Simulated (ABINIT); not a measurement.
ScAs:

```
As Sc
1.0
     0.00000    2.73200    2.73200
     2.73200    0.00000    2.73200
     2.73200    2.73200    0.00000
As Sc
1 1
Cartesian
  2.7320 2.7320 2.7320
  0.0000 0.0000 0.0000
```

Base run:

- Program: ABINIT 10.8.3 (patched build)
- Functional: PBE
- Potentials or basis: JTH PAW PBE v2.0 sp
- Cutoff: 408 eV
- k mesh: 8 × 8 × 8
- Occupations: fermi-dirac, width 0.05 eV
- Spin: no spin polarisation

Its results: band gap on the k mesh none (metal or under the smearing width); pressure 1.0 GPa.

Question: The run is repeated on the same cell with these changes: functional from PBE to PBEsol. What comes out?

Answer: Band gap on the k mesh none (metal or under the smearing width); pressure -2.4 GPa.

PBEsol binds more tightly than PBE, so the same cell stands under less pressure.

Caveats: this set keeps more shells in the core, which shifts pressures and gaps; the PAW data sets were made with another functional, which shifts forces and pressure a little (some runs).

Wall times with 2 atoms in the input: PBEsol band structure, 47 s; PBE band structure, 56 s. They ran on one thread of Intel Xeon Platinum 8259CL (Skylake/Cascade Lake). Launch command: `abinit run.abi > log 2>&1`. This isn't a like-for-like benchmark. The hosts were shared with other jobs.
